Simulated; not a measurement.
**CsH: an elastic constant from a strain scan**

The calculation used DFT PBEsol, scalar-relativistic, plane waves, PAW. The runs took a 420 eV cutoff, a Γ-centred 8×8×8 mesh and Gaussian smearing (0.05 eV). No spin polarisation. Energies are free energies at this smearing, counted from the undisturbed cell; pressure is positive in compression.

Reference structure (as given, not relaxed at this level; it stands at -0.5 GPa):

```
Cs H
1.0
     0.00000    3.18800    3.18800
     3.18800    0.00000    3.18800
     3.18800    3.18800    0.00000
Cs H
1 1
Direct
  0.00000 0.00000 0.00000
  0.50000 0.50000 0.50000
```

The cell is strained by ε times the Voigt pattern (0, 0, 0, 0, 0, 1) (xx, yy, zz, yz, xz, xy; engineering shear) with fractional coordinates fixed. The cell holds 2 atoms in V0 = 64.80 Å³. The stress column is τ = (1/V0) dE/dε, got from the stress tensor σ (compression positive) at each point as −det(1 + εP) σ : P(1 + εP)⁻¹, with P the pattern as a tensor.

| ε | ΔE (meV/atom) | τ (GPa) |
| --- | --- | --- |
| -0.1312 | 9.422 | -0.725 |
| -0.1125 | 6.889 | -0.615 |
| -0.0937 | 4.758 | -0.507 |
| -0.0750 | 3.038 | -0.403 |
| -0.0562 | 1.700 | -0.300 |
| -0.0375 | 0.756 | -0.200 |
| -0.0187 | 0.189 | -0.099 |
| 0.0000 | 0.000 | 0.000 |
| 0.0187 | 0.189 | 0.099 |
| 0.0375 | 0.756 | 0.200 |
| 0.0562 | 1.700 | 0.300 |
| 0.0750 | 3.038 | 0.403 |
| 0.0937 | 4.758 | 0.507 |
| 0.1125 | 6.889 | 0.615 |
| 0.1312 | 9.422 | 0.725 |
| 0.1500 | ? | ? |

**Question.** Which combination of elastic constants does this scan measure, and how large is it?

**Answer.** For small ε, τ = τ0 + Kε with K = pᵀCp, which for this pattern is C44 in the cubic axes. The parabola through τ at ε = -0.0187, 0 and 0.0187 has slope K = 5.3 GPa at zero. The energies per cell, E = NΔE, of the same two points give K = 2[E(ε₊)/ε₊ − E(ε₋)/ε₋]/[(ε₊ − ε₋)V0] = 5.3 GPa, in agreement. The start is under stress, which shifts K from the elastic constant by about the size of that stress.

**Question.** Predict the withheld row at ε = 0.1500 from the harmonic law, and compare.

**Answer.** ΔE = V0(τ0 ε + Kε²/2)/N = 12.074 meV/atom and τ = 0.80 GPa. The calculation gives 12.395 meV/atom and 0.84 GPa, a miss of 2.7 % of the harmonic energy, so the harmonic law still holds here.

Time and hardware: 9 of the runs behind this (PBEsol single point; inputs of 2 atoms) took 1.3 to 4.5 s of wall time each (median 3.4 s), on one thread (processor not recorded). The program was a development build.
